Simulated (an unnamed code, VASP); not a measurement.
## One calculation of VO2, two programs

```
CELL_PARAMETERS angstrom
2.46079 -1.50229 0.00000
2.46079 1.50229 0.00000
-1.52121 0.00000 4.70518
ATOMIC_POSITIONS crystal
V 0.00000 0.00000 0.00000
O 0.26167 0.26167 0.79892
O 0.73833 0.73833 0.20108
```

Change from the starting cell: volume scaled by 0.94.

Alike in both runs: task single point; functional PBE; k mesh 10 × 10 × 6; occupations fermi-dirac, width 0.05 eV; collinear spin, ferromagnetic start.

```csv
,VASP,unnamed code
version,VASP 6.6.1,unnamed code
potentials or method,"VASP PAW PBE potentials, release 64 (V_sv, O)",unnamed-code PAW
plane-wave cutoff (eV),520,420
valence electrons in the cell,25,25
```

```csv
,VASP,unnamed code,unnamed code less VASP
gap on the k mesh at the Fermi level (eV),none,none,-
pressure (GPa),4.9,3.9,-0.98
largest component of the traceless stress (GPa),4.38,4.51,+0.129
rms of the force components (eV/Å),0.332,0.299,-0.0332
net moment per atom (μB),0.33,0.33,0.000
size of the moment on the site where the two differ most (μB),1.01,0.79,-0.225
```

Site moments also hang on the region over which each program counts them. Atom by atom the forces differ by 0.037 eV/Å (rms over components). A gap of «none» marks a metal or a gap that the smearing closes. The functional is the same, so the differences come from potentials, cutoffs and numerics.

Caveats: semilocal functionals often make such compounds metallic where correlation or magnetic order opens a gap, which also shifts bond lengths; the pressure holds a Pulay correction of +0.7 GPa for the finite cutoff (unnamed code).

Cost of the runs:

|  | VASP | unnamed code |
| --- | --- | --- |
| wall time | not given | 22 s |
| run on | 1 core | 1 thread |
| processor | Intel Xeon Platinum 8488C (Sapphire Rapids) | Intel Xeon at 2.3 GHz |
| launch command | `mpirun -np 1 vasp_std > vasp.out` | `dft run input.yaml --threads 1 --pin off --max-ram 3584MiB --backend cpu --events-out ev --progress --plain --runs-dir out` |

Each run was timed once on a shared host, so it is rough. A run may also have computed things that aren't shown. The unnamed code was a development build.
